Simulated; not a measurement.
# KZnF3: equation of state with PBE

KZnF3:

```
CELL_PARAMETERS angstrom
4.05000 0.00000 0.00000
0.00000 4.05000 0.00000
0.00000 0.00000 4.05000
ATOMIC_POSITIONS crystal
Zn 0.50000 0.50000 0.50000
K 0.00000 0.00000 0.00000
F 0.50000 0.00000 0.50000
F 0.00000 0.50000 0.50000
F 0.50000 0.50000 0.00000
```

```json
{
 "Program": "unnamed code",
 "Task": "equation of state",
 "Functional": "PBE",
 "Potentials or basis": "built-in PAW",
 "Cutoff": "420 eV",
 "Density cutoff": "1680 eV",
 "k mesh": "7 × 7 × 7",
 "Occupations": "fermi-dirac, width 0.05 eV",
 "Spin": "no spin polarisation"
}
```

| Quantity | Value |
| --- | --- |
| Equilibrium volume | 14.07 Å³/atom (rough: see the caveat) |
| Bulk modulus | 70 GPa (rough) |

Energy against volume, from the lowest point:
| volume (Å³/atom) | energy (meV/atom) |
| --- | --- |
| 12.489 | 48.25 |
| 12.755 | 32.07 |
| 13.020 | 19.57 |
| 13.286 | 10.54 |
| 13.552 | 4.34 |
| 13.817 | 1.03 |
| 14.083 | 0.00 |

All runs of the series together: 9.5 s on 2 threads of Arm Neoverse V1 (shared host).

Caveat: the minimum lies near or beyond the end of the volumes run.
